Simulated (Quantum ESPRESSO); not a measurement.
# NiS under changes of volume

One of the cells (13.562 Å³/atom); the others are scaled copies at fixed shape and fractional positions:

```xyz
4
Lattice="3.4250 0.0000 0.0000 -1.7125 2.9661 0.0000 0.0000 0.0000 5.3400" Properties=species:S:1:pos:R:3 pbc="T T T"
Ni    0.0000    0.0000    2.6700
Ni    0.0000    0.0000    0.0000
S     1.7125    0.9887    4.0050
S     0.0000    1.9774    1.3350
```

* Program: Quantum ESPRESSO 7.5
* Functional: PBE
* Potentials or basis: PseudoDojo 0.4.1 SR PBE standard
* Cutoff: 1333 eV
* Density cutoff: 5333 eV
* k mesh: 5 × 5 × 3
* Occupations: fermi-dirac, width 0.05 eV
* Spin: collinear spin, ferromagnetic start
* Starting moments: [1.0, 1.0, 0.0, 0.0] μB

```csv
volume (Å³/atom),energy over the lowest point (meV/atom),pressure (GPa)
12.749,13.86,7.5
13.020,4.21,4.1
13.291,0.00,1.0
13.562,0.63,-1.7
13.834,5.59,-4.1
14.105,14.39,-6.3
14.376,?,?
```

What does the run at 14.376 Å³/atom give?

Energy over the lowest point 26.62 meV/atom; pressure -8.2 GPa.

Worked out: A Birch-Murnaghan fit of order 3 (a polynomial in V^(-2/3)) to the other rows has its minimum at 13.39 Å³/atom with B0 = V·E''(V) = 135 GPa and B' = 4.7 at fixed shape and positions, which overstates the stiffness. It gives 26.61 meV/atom at 14.376 Å³/atom, against the run's 26.62, and -dE/dV = -8.2 GPa, against -8.2.

Energies are extrapolated to zero smearing.

Caveats: all runs use coarse meshes.

Cost: 7 timed runs behind this (PBE single point; inputs of 4 atoms) needed 44 to 79 s of wall time each (median 62 s), on one thread of Intel Xeon 6985P-C (Granite Rapids). Launch command: `OMP_NUM_THREADS=1 pw.x -in pw.in > pw.out`. The hosts were shared with other jobs, which can slow a run.
